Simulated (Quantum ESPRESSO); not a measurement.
**GaAs under changes of volume**

One of the cells (22.742 Å³/atom); the others are scaled copies at fixed shape and fractional positions:

```
CELL_PARAMETERS angstrom
3.99359 0.00000 0.00000
-1.99680 3.45855 0.00000
0.00000 0.00000 6.58611
ATOMIC_POSITIONS crystal
As 0.66667 0.33333 0.87402
As 0.33333 0.66667 0.37402
Ga 0.66667 0.33333 0.49998
Ga 0.33333 0.66667 0.99998
```

Measurements of this composition are mostly on another form, of space group No. 216.

| Item | Value |
| --- | --- |
| Program | Quantum ESPRESSO 7.5 |
| Functional | PBE |
| Potentials or basis | SSSP 1.3 efficiency PBE |
| Cutoff | 952 eV |
| Density cutoff | 7619 eV |
| k mesh | 8 × 8 × 4 |
| Occupations | fermi-dirac, width 0.05 eV |
| Spin | no spin polarisation |

```tsv
volume (Å³/atom)	energy over the lowest point (meV/atom)	pressure (GPa)	gap on the mesh (eV)	largest force (eV/Å)
21.377	?	?	?	?
21.832	34.29	6.1	0.80	0.030
22.287	19.12	4.4	0.64	0.022
22.742	8.66	2.8	0.48	0.015
23.197	2.44	1.4	0.34	0.009
23.652	0.00	0.2	0.20	0.003
24.106	0.91	-0.9	0.07	0.001
```

Task: What does the run at 21.377 Å³/atom give?

Result: Energy over the lowest point 54.72 meV/atom; pressure 8.1 GPa; gap on the mesh 0.85 eV; largest force 0.039 eV/Å.

Worked out: A Birch-Murnaghan fit of order 3 (a polynomial in V^(-2/3)) to the other rows has its minimum at 23.75 Å³/atom with B0 = V·E''(V) = 60 GPa and B' = 4.9 at fixed shape and positions, which overstates the stiffness. It gives 54.77 meV/atom at 21.377 Å³/atom, against the run's 54.72, and -dE/dV = 8.2 GPa, against 8.1.

Energies are extrapolated to zero smearing.

A mesh can miss the band edges. Spin-orbit coupling on As, Ga is left out.

Timing: 7 timed runs behind this (PBE single point; inputs of 4 atoms) took 68 to 92 s of wall time each (median 79 s), on 2 MPI ranks of Arm Neoverse V2. Launch command: `OMP_NUM_THREADS=1 mpirun -n 2 pw.x -nk 2 -in pw.in > pw.out`. The hosts were shared with other jobs.
